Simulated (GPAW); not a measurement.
# Zn2SeS (R3m) in GPAW: settings compared

One crystal, Zn2SeS, is run at these levels: PBEsol, LDA; tasks: band structure.

Everything below comes from runs of GPAW 26.7.0. Logs are shortened: lines on timing, memory, paths and dates and some standing lists are left out, and cuts for length are marked. The log counts tension as positive stress, the text compression.

### Step 1. The crystal as given

Symmetry: R3m, No. 160, trigonal system. The conventional cell has a = 3.907 Å, b = 3.907 Å, c = 19.151 Å, α = 90.00°, β = 90.00°, γ = 120.00°. Se (site symmetry 3m) is surrounded by 4 Zn at 2.42 to 2.45 Å. Around Zn (site symmetry 3m) lie 3 S at 2.37 Å and 1 Se at 2.45 Å. Around Zn (site symmetry 3m) lie 1 S at 2.33 Å and 3 Se at 2.42 Å. S (site symmetry 3m) is surrounded by 4 Zn at 2.33 to 2.37 Å.

The cell comes from a database or a generator and needn't be the stable form of this composition.

### Step 2. Band structure, PBEsol

run.py

```python
from ase import Atoms
from ase.dft.bandgap import bandgap
from ase.io import write
from ase.units import GPa
from gpaw import GPAW, PW, setup_paths

setup_paths.insert(0, '.')

atoms = Atoms(['Se', 'Zn', 'Zn', 'S'],
              cell=[[1.9537496344, 1.1279978773, 6.383653157],
                    [-1.9537496344, 1.1279978773, 6.383653157],
                    [0.0, -2.2559957547, 6.383653157]],
              scaled_positions=[[0.62452694, 0.62452694, 0.62452694],
                                [0.49637739, 0.49637739, 0.49637739],
                                [0.00374386, 0.00374386, 0.00374386],
                                [0.12535081, 0.12535081, 0.12535081]],
              pbc=True)

calc = GPAW(mode=PW(600),
            xc='PBEsol',
            kpts={'size': (5, 5, 5), 'gamma': True},
            occupations={'name': 'fermi-dirac', 'width': 0.05},
            nbands=31,
            convergence={'density': 1e-05, 'energy': 1e-05},
            maxiter=150,
            txt='gpaw.txt')
atoms.calc = calc
energy = atoms.get_potential_energy()
forces = atoms.get_forces()
stress = atoms.get_stress()
calc.write('gs.gpw')
write('result.traj', atoms)
print(f'Energy: {energy:.6f} eV')
print('Forces (eV/A):')
print(forces.round(4))
print('Stress (GPa):', (stress / GPa).round(3))
print('Fermi level:', round(calc.get_fermi_level(), 4), 'eV')
print(f'Gap: {bandgap(calc)[0]:.4f} eV, direct: {bandgap(calc, direct=True)[0]:.4f} eV')

path = atoms.cell.bandpath('GLB1,BZGX,QFP1Z,LP', npoints=60, eps=1e-4)
bs_calc = calc.fixed_density(kpts=path, symmetry='off', nbands=49,
                             convergence={'bands': 'CBM+6.0', 'eigenstates': 1e-6}, txt='bands.txt')
bs = bs_calc.band_structure()
bs.write('bs.json')
print(f'Gap on the path: {bandgap(bs_calc)[0]:.4f} eV')
```

Potentials or basis: PAW data sets generated in the run's folder for this functional, pw.

Launch:

```sh
gpaw-setup -f PBEsol S Se Zn
OMP_NUM_THREADS=1 python run.py
```

gpaw.txt:

```text
__  _  _
 | _ |_)|_||  |
 |__||  | ||/\| - 26.7.0

Input parameters:
  mode=PW(ecut=600.0),
  convergence={'density': 1e-05, 'energy': 1e-05},
  kpts=MonkhorstPack(size=(5, 5, 5), gamma=True),
  maxiter=150,
  nbands=31,
  occupations=Occupations(name='fermi-dirac', width=0.05),
  xc=XC(name='PBEsol')

Diagonalizing LCAO Hamiltonian
Converting LCAO to pw mode

       Se

       Zn

       S

       Zn

Atoms  # Å, Bohr magnetons
|   | symbol |        x |         y |         z |    initial magnetic moments |
|---|--------|----------|-----------|-----------|-----------------------------|
| 0 |     Se | 0.000000 | -0.000000 | 11.960290 | ( 0.0000,  0.0000,  0.0000) |
| 1 |     Zn | 0.000000 | -0.000000 |  9.506103 | ( 0.0000,  0.0000,  0.0000) |
| 2 |     Zn | 0.000000 | -0.000000 |  0.071699 | ( 0.0000,  0.0000,  0.0000) |
| 3 |      S | 0.000000 | -0.000000 |  2.400588 | ( 0.0000,  0.0000,  0.0000) |

Unit cell  # Å
| periodic |         x |         y |        z |  lengths |    angles |
|----------|-----------|-----------|----------|----------|-----------|
|      yes |  1.953750 |  1.127998 | 6.383653 | 6.770565 | 33.544158 |
|      yes | -1.953750 |  1.127998 | 6.383653 | 6.770565 | 33.544158 |
|      yes |  0.000000 | -2.255996 | 6.383653 | 6.770565 | 33.544158 |

Number of symmetries: 6
Symmetry operations  # r_c * U_cc + t_c -> r_c
|   | kind |            matrix            |
|---|------|------------------------------|
| 0 |  E   |  1, 0, 0,  0, 1, 0,  0, 0, 1 |
| 1 |  σ   |  1, 0, 0,  0, 0, 1,  0, 1, 0 |
| 2 |  σ   |  0, 1, 0,  1, 0, 0,  0, 0, 1 |
| 3 |  C3  |  0, 1, 0,  0, 0, 1,  1, 0, 0 |
| 4 |  C3  |  0, 0, 1,  1, 0, 0,  0, 1, 0 |
| 5 |  σ   |  0, 0, 1,  0, 1, 0,  1, 0, 0 |

BZ-sampling:
  Number of BZ points: 125
  Number of IBZ points: 19

  Monkhorst-Pack size: [5, 5, 5]
  Monkhorst-Pack shift: [0, 0, 0]

K-points  # in reciprocal-cell coordinates
|     |                                coordinates |     weight |
|-----|--------------------------------------------|------------|
|   0 | (  0.00000000,   0.00000000,   0.00000000) | 0.00800000 |
|   1 | (  0.20000000,   0.00000000,  -0.20000000) | 0.04800000 |
|   2 | (  0.20000000,   0.00000000,   0.00000000) | 0.04800000 |
|   3 | (  0.20000000,   0.20000000,  -0.20000000) | 0.04800000 |
|   4 | (  0.20000000,   0.20000000,   0.00000000) | 0.04800000 |
|   5 | (  0.20000000,   0.20000000,   0.20000000) | 0.01600000 |
|   6 | (  0.40000000,  -0.20000000,  -0.20000000) | 0.04800000 |
|   7 | (  0.40000000,   0.00000000,  -0.40000000) | 0.04800000 |
|   8 | (  0.40000000,   0.00000000,  -0.20000000) | 0.09600000 |
|   9 | (  0.40000000,   0.00000000,   0.00000000) | 0.04800000 |
| ... |                                            |            |
|  18 | (  0.40000000,   0.40000000,   0.40000000) | 0.01600000 |

Plane wave coefficients: 2839
Cutoff: 600.0 eV

Spin-components: 1 (collinear spins)
Bands:           31
Projectors:      22
Spin-degeneracy: 2
Datatype:        complex128

Parallelization:
  kpt:    1
  domain: 1
  band:   1

Density:
  Valence electrons: 36.0
  Components: 1
  Grid points: [40 40 40]
  Charge: 0.0  # |e|

Potential:
  Grid points: [40 40 40]

species:
  Se:
    name:    Selenium
    Z:       34.0
    valence: 6
    core:    28
    charge:  0.0  # [|e|]
    compensation charges:
      type: gauss
      rc: 0.27  # [Å]
      lmax: 2
    cutoffs:
      filter: 1.77  # [Å]
      core: 2.67  # [Å]
    projectors
    | kind |    occ | energy [eV] | rcut [Å] |
    |------|--------|-------------|----------|
    |   4s |  2.000 |     -17.281 |    0.847 |
    |   4p |  4.000 |      -6.511 |    1.005 |
    |    s |        |       9.930 |    0.847 |
    |    p |        |      20.700 |    1.005 |
    |    d |        |       0.000 |    0.847 |

    Using partial waves for Se as LCAO basis

  Zn:
    name:    Zinc
    Z:       30.0
    valence: 12
    core:    18
    charge:  0.0  # [|e|]
    compensation charges:
      type: gauss
      rc: 0.37  # [Å]
      lmax: 2
    cutoffs:
      filter: 2.14  # [Å]
      core: 2.28  # [Å]
    projectors
    | kind |    occ | energy [eV] | rcut [Å] |
    |------|--------|-------------|----------|
    |   4s |  2.000 |      -5.996 |    1.286 |
    |   4p |  0.000 |      -1.076 |    1.270 |
    |   3d | 10.000 |     -10.170 |    1.180 |
    |    s |        |      21.215 |    1.286 |
    |    p |        |      26.135 |    1.270 |
    |    d |        |      17.041 |    1.180 |

    Using partial waves for Zn as LCAO basis

  S:
    name:    Sulfur
    Z:       16.0
    valence: 6
    core:    10
    charge:  0.0  # [|e|]
    compensation charges:
      type: gauss
      rc: 0.24  # [Å]
      lmax: 2
    cutoffs:
      filter: 1.77  # [Å]
      core: 1.66  # [Å]
    projectors
    | kind |    occ | energy [eV] | rcut [Å] |
    |------|--------|-------------|----------|
    |   3s |  2.000 |     -17.192 |    0.974 |
    |   3p |  4.000 |      -6.978 |    0.979 |
    |    s |        |      10.020 |    0.974 |
    |    p |        |      20.234 |    0.979 |
    |    d |        |       0.000 |    0.900 |

    Using partial waves for S as LCAO basis

Reference energy: -174544.022155  # eV

eigensolver:
  PPCG
  Converge bands: occupied
  niter=2

density mixing:
  MSR1-Mixer
  Pratt-step length: 0.05
  Maximum mixing coefficient: 0.75
  Old densities: 10
  SVD Regularization: 0.005
  Good broyden scale: 1.0
  Trust region scale: 1.0
  Backstep threshold: 4.0
  History deletion threshold: 6.0
  Fourier metric: weight=20.0, sigma=0.015

occupation numbers:
  Fermi-Dirac:
    width: 0.0500  # eV

poisson solver:
  ecut: 4800.0  # eV

xc functional:
  name: PBEsol with 2 nearest neighbor stencil

convergence criteria:
- Maximum integral of absolute [dens]ity change: 1e-05 electrons / valence electron
- Maximum [total energy] change in last 3 cyles: 1e-05 eV / valence electron
- Maximum integral of absolute [eigenst]ate change: 4e-08 eV^2 / valence electron
maximum number of iterations: 150

SCF iterations
|iter     | |      energy | eigst |  dens |
|---------|-|-------------|-------|-------|
|iter:   1| |  -15.027391 | +0.05 |       |
|iter:   2| |  -14.893296 | -1.75 | -1.23 |
|iter:   3| |  -14.439632 | -1.47 | -1.27 |
|iter:   4| |  -14.437258 | -2.56 | -1.82 |
|iter:   5| |  -14.439171 | -3.74 | -2.29 |
|iter:   6| |  -14.438999 | -4.32 | -2.95 |
|iter:   7| |  -14.439044c| -5.40 | -3.46 |
|iter:   8| |  -14.439061c| -5.97 | -3.76 |
|iter:   9| |  -14.439061c| -7.49c| -4.71 |
|iter:  10| |  -14.439061c| -8.83c| -5.23c|

Converged in 10 steps
Energy contributions relative to reference atoms: (reference = -174544.022155)

Energy contributions:
  Kinetic:          19.238007
  Coulomb:         -16.263092
  Zero:              0.006099
  External:          0.000000
  Xc:              -17.420075
  Entropy:          -0.000000
  Spinorbit:         0.000000
  ----------------------------
  Free energy:     -14.439061
  Extrapolated:    -14.439061

dipole moment: (-0.000000, 0.000000, -63.211689)  # |e|*Ang

Fermi level: 4.634
Eigenvalues  # (at kpt = [0.000, 0.000, 0.000])
| band index |      eig [eV] | occ [0-2] |
|------------|---------------|-----------|
|          0 |        -9.475 |     2.000 |
|        ... |               |           |
|         10 |        -2.214 |     2.000 |
|         11 |        -2.095 |     2.000 |
|         12 |        -1.589 |     2.000 |
|         13 |         2.741 |     2.000 |
|         14 |         2.741 |     2.000 |
|         15 |         3.731 |     2.000 |
[... 8 lines left out ...]
|         24 |        10.351 |     0.000 |
|         25 |        12.332 |     0.000 |
|        ... |               |           |
|         30 |        16.966 |     0.000 |

Gap: 1.366 eV
Transition (v -> c):
  (s=0, k=0, n=17, [0.00, 0.00, 0.00]) -> (s=0, k=0, n=18, [0.00, 0.00, 0.00])
No difference between direct/indirect transitions

Forces  # eV/Ang
|        x |        y |        z |
|----------|----------|----------|
| -0.00000 |  0.00000 | -0.02235 |  # Se   0
|  0.00000 |  0.00000 | -0.00266 |  # Zn   1
|  0.00000 | -0.00000 |  0.01529 |  # Zn   2
| -0.00000 | -0.00000 |  0.00976 |  # S    3

Stress tensor  # eV/Ang^3
|        x |         y |        z |
|----------|-----------|----------|
| 0.006827 | -0.000000 | 0.000000 |
| 0.000000 |  0.006827 | 0.000000 |
| 0.000000 |  0.000000 | 0.007595 |

# Writing to gs.gpw (mode='')
```

Run time: 4.6 min. Hardware: 1 thread of Arm Neoverse V2, shared host; peak memory 0.49 GiB.

Results:

- Free energy: -14.4391 eV
- Pressure: -1.1 GPa
- Largest force: 0.022 eV/Å
- Band gap on the k mesh: 1.37 eV, direct
- Band gap along the path: 1.37 eV, direct

Forces on the atoms (eV/Å):
```
Se   0.000  0.000 -0.022
Zn   0.000  0.000 -0.003
Zn   0.000  0.000  0.015
S    0.000  0.000  0.010
```

Levels at the corners of the path, in eV from the valence-band top:
```csv
point,band 14,band 15,band 16,band 17,band 18,band 19,band 20,band 21,band 22,band 23
Γ,-1.18,-1.18,-0.19,0.00,0.00,1.37,2.73,5.81,5.81,5.87
L,-4.66,-2.76,-2.52,-2.10,-1.45,3.55,3.96,5.41,5.63,7.47
B1,-4.86,-3.32,-2.96,-1.99,-1.70,3.97,4.03,5.55,6.30,7.47
B,-4.86,-3.32,-2.96,-1.99,-1.70,3.97,4.03,5.55,6.30,7.47
Z,-3.04,-1.02,-1.02,-0.24,-0.24,2.60,3.12,6.17,6.29,6.29
Γ,-1.18,-1.18,-0.19,0.00,0.00,1.37,2.73,5.81,5.81,5.87
X,-4.82,-3.46,-2.89,-2.05,-1.71,3.77,4.70,5.31,6.10,7.26
Q,-4.82,-3.46,-2.89,-2.05,-1.71,3.77,4.70,5.31,6.10,7.26
F,-4.87,-2.47,-2.42,-1.03,-0.96,2.63,2.86,3.50,6.38,6.40
P1,-4.68,-2.46,-2.39,-1.49,-1.06,2.98,3.18,3.70,6.04,6.66
Z,-3.04,-1.02,-1.02,-0.24,-0.24,2.60,3.12,6.17,6.29,6.29
L,-4.66,-2.76,-2.52,-2.10,-1.45,3.55,3.96,5.41,5.63,7.47
P,-4.68,-2.46,-2.39,-1.49,-1.06,2.98,3.18,3.70,6.04,6.66
```

Caveat: the program warned that so skewed a cell can give wrong results.

### Step 3. Band structure, LDA

run.py: that of step 2 with these lines changed.

```diff
@@ -4,5 +4,3 @@
 from ase.units import GPa
-from gpaw import GPAW, PW, setup_paths
-
-setup_paths.insert(0, '.')
+from gpaw import GPAW, PW
 
@@ -19,3 +17,3 @@
 calc = GPAW(mode=PW(600),
-            xc='PBEsol',
+            xc='LDA',
             kpts={'size': (5, 5, 5), 'gamma': True},
```

Potentials or basis: the program's PAW data sets (release 1.2.1) made for this functional, pw.

Launch:

```sh
OMP_NUM_THREADS=1 python run.py
```

gpaw.txt:

```text
__  _  _
 | _ |_)|_||  |
 |__||  | ||/\| - 26.7.0

Input parameters:
  mode=PW(ecut=600.0),
  convergence={'density': 1e-05, 'energy': 1e-05},
  kpts=MonkhorstPack(size=(5, 5, 5), gamma=True),
  maxiter=150,
  nbands=31,
  occupations=Occupations(name='fermi-dirac', width=0.05),
  xc=XC(name='LDA')

Diagonalizing LCAO Hamiltonian
Converting LCAO to pw mode

       Se

       Zn

       S

       Zn

Atoms  # Å, Bohr magnetons
|   | symbol |        x |         y |         z |    initial magnetic moments |
|---|--------|----------|-----------|-----------|-----------------------------|
| 0 |     Se | 0.000000 | -0.000000 | 11.960290 | ( 0.0000,  0.0000,  0.0000) |
| 1 |     Zn | 0.000000 | -0.000000 |  9.506103 | ( 0.0000,  0.0000,  0.0000) |
| 2 |     Zn | 0.000000 | -0.000000 |  0.071699 | ( 0.0000,  0.0000,  0.0000) |
| 3 |      S | 0.000000 | -0.000000 |  2.400588 | ( 0.0000,  0.0000,  0.0000) |

Unit cell  # Å
| periodic |         x |         y |        z |  lengths |    angles |
|----------|-----------|-----------|----------|----------|-----------|
|      yes |  1.953750 |  1.127998 | 6.383653 | 6.770565 | 33.544158 |
|      yes | -1.953750 |  1.127998 | 6.383653 | 6.770565 | 33.544158 |
|      yes |  0.000000 | -2.255996 | 6.383653 | 6.770565 | 33.544158 |

Number of symmetries: 6
Symmetry operations  # r_c * U_cc + t_c -> r_c
|   | kind |            matrix            |
|---|------|------------------------------|
| 0 |  E   |  1, 0, 0,  0, 1, 0,  0, 0, 1 |
[... 158 lines left out ...]
- Maximum integral of absolute [eigenst]ate change: 4e-08 eV^2 / valence electron
maximum number of iterations: 150

SCF iterations
|iter     | |      energy | eigst |  dens |
|---------|-|-------------|-------|-------|
|iter:   1| |  -16.282220 | +0.12 |       |
|iter:   2| |  -16.145335 | -1.71 | -1.23 |
|iter:   3| |  -15.672406 | -1.48 | -1.27 |
|iter:   4| |  -15.663758 | -2.64 | -1.83 |
|iter:   5| |  -15.664096 | -3.81 | -2.32 |
|iter:   6| |  -15.663819c| -4.33 | -3.00 |
|iter:   7| |  -15.663837c| -5.69 | -3.53 |
|iter:   8| |  -15.663843c| -6.71 | -3.84 |
|iter:   9| |  -15.663843c| -8.06c| -4.79 |
|iter:  10| |  -15.663843c| -7.54c| -5.47c|

Converged in 10 steps
Energy contributions relative to reference atoms: (reference = -174417.560991)

Energy contributions:
  Kinetic:          18.491496
  Coulomb:         -15.709791
  Zero:              0.015025
  External:          0.000000
  Xc:              -18.460573
  Entropy:          -0.000000
  Spinorbit:         0.000000
  ----------------------------
  Free energy:     -15.663843
  Extrapolated:    -15.663843

dipole moment: (-0.000000, 0.000000, -63.320749)  # |e|*Ang

Fermi level: 4.391
Eigenvalues  # (at kpt = [0.000, 0.000, 0.000])
| band index |      eig [eV] | occ [0-2] |
|------------|---------------|-----------|
|          0 |        -9.666 |     2.000 |
|        ... |               |           |
|         10 |        -2.500 |     2.000 |
|         11 |        -2.381 |     2.000 |
|         12 |        -1.795 |     2.000 |
|         13 |         2.558 |     2.000 |
|         14 |         2.558 |     2.000 |
|         15 |         3.547 |     2.000 |
[... 8 lines left out ...]
|         24 |        10.144 |     0.000 |
|         25 |        12.086 |     0.000 |
|        ... |               |           |
|         30 |        16.781 |     0.000 |

Gap: 1.249 eV
Transition (v -> c):
  (s=0, k=0, n=17, [0.00, 0.00, 0.00]) -> (s=0, k=0, n=18, [0.00, 0.00, 0.00])
No difference between direct/indirect transitions

Forces  # eV/Ang
|        x |        y |        z |
|----------|----------|----------|
| -0.00000 | -0.00000 |  0.00710 |  # Se   0
|  0.00000 | -0.00000 |  0.00833 |  # Zn   1
|  0.00000 | -0.00000 |  0.00667 |  # Zn   2
|  0.00000 |  0.00000 | -0.02207 |  # S    3

Stress tensor  # eV/Ang^3
|        x |        y |        z |
|----------|----------|----------|
| 0.023726 | 0.000000 | 0.000000 |
| 0.000000 | 0.023726 | 0.000000 |
| 0.000000 | 0.000000 | 0.024669 |

# Writing to gs.gpw (mode='')
```

bands.txt:

```text
Diagonalizing LCAO Hamiltonian
Converting LCAO to pw mode
convergence criteria:
- Maximum integral of absolute [eigenst]ate change: 1e-06 eV^2 / valence electron
maximum number of iterations: 150

SCF iterations
|iter     | |      energy | eigst |  dens |
|---------|-|-------------|-------|-------|
|iter:   1| |             | +1.29 |       |
[... 67 lines left out ...]
         [ 0.54687768,  0.54687768,  0.40624465],
         [ 0.53125178,  0.53125178,  0.43749643],
         [ 0.51562589,  0.51562589,  0.46874822],
         [ 0.5       ,  0.5       ,  0.5       ],
         [ 0.5       ,  0.        ,  0.        ],
         [ 0.60417261,  0.11458036,  0.11458036],
         [ 0.70834523,  0.22916072,  0.22916072],
         [ 0.81251784,  0.34374108,  0.34374108]])),
  maxiter=150,
  nbands=49,
  occupations=Occupations(name='fermi-dirac', width=0.05),
  symmetry=Symmetry(point_group=False, time_reversal=False),
  xc=XC(name='LDA')
```

It took 4.5 min on 1 thread of Arm Neoverse V2, shared host; peak memory 0.49 GiB.

What came out:

```yaml
Free_energy: -15.6638 eV
Pressure: -3.9 GPa
Largest_force: 0.022 eV/Å
Band_gap_on_the_k_mesh: 1.25 eV, direct
Band_gap_along_the_path: 1.25 eV, direct
```

Forces in eV/Å, atoms in the order of the input:
```
Se   0.000  0.000  0.007
Zn   0.000  0.000  0.008
Zn   0.000  0.000  0.007
S    0.000  0.000 -0.022
```

Levels at the corners of the path, in eV from the valence-band top:
```tsv
point	band 14	band 15	band 16	band 17	band 18	band 19	band 20	band 21	band 22	band 23
Γ	-1.18	-1.18	-0.19	0.00	0.00	1.25	2.63	5.76	5.76	5.83
L	-4.70	-2.77	-2.53	-2.10	-1.45	3.49	3.91	5.37	5.57	7.42
B1	-4.89	-3.33	-2.96	-1.99	-1.70	3.91	3.98	5.49	6.24	7.42
B	-4.89	-3.33	-2.96	-1.99	-1.70	3.91	3.98	5.49	6.24	7.42
Z	-3.07	-1.02	-1.02	-0.25	-0.25	2.50	3.02	6.11	6.24	6.24
Γ	-1.18	-1.18	-0.19	0.00	0.00	1.25	2.63	5.76	5.76	5.83
X	-4.85	-3.47	-2.90	-2.05	-1.71	3.72	4.63	5.28	6.04	7.20
Q	-4.85	-3.47	-2.90	-2.05	-1.71	3.72	4.63	5.28	6.04	7.20
F	-4.92	-2.47	-2.42	-1.03	-0.96	2.54	2.82	3.44	6.36	6.38
P1	-4.73	-2.46	-2.39	-1.49	-1.06	2.92	3.11	3.63	6.02	6.63
Z	-3.07	-1.02	-1.02	-0.25	-0.25	2.50	3.02	6.11	6.24	6.24
L	-4.70	-2.77	-2.53	-2.10	-1.45	3.49	3.91	5.37	5.57	7.42
P	-4.73	-2.46	-2.39	-1.49	-1.06	2.92	3.11	3.63	6.02	6.63
```

Caveat: the program warned that so skewed a cell can give wrong results.
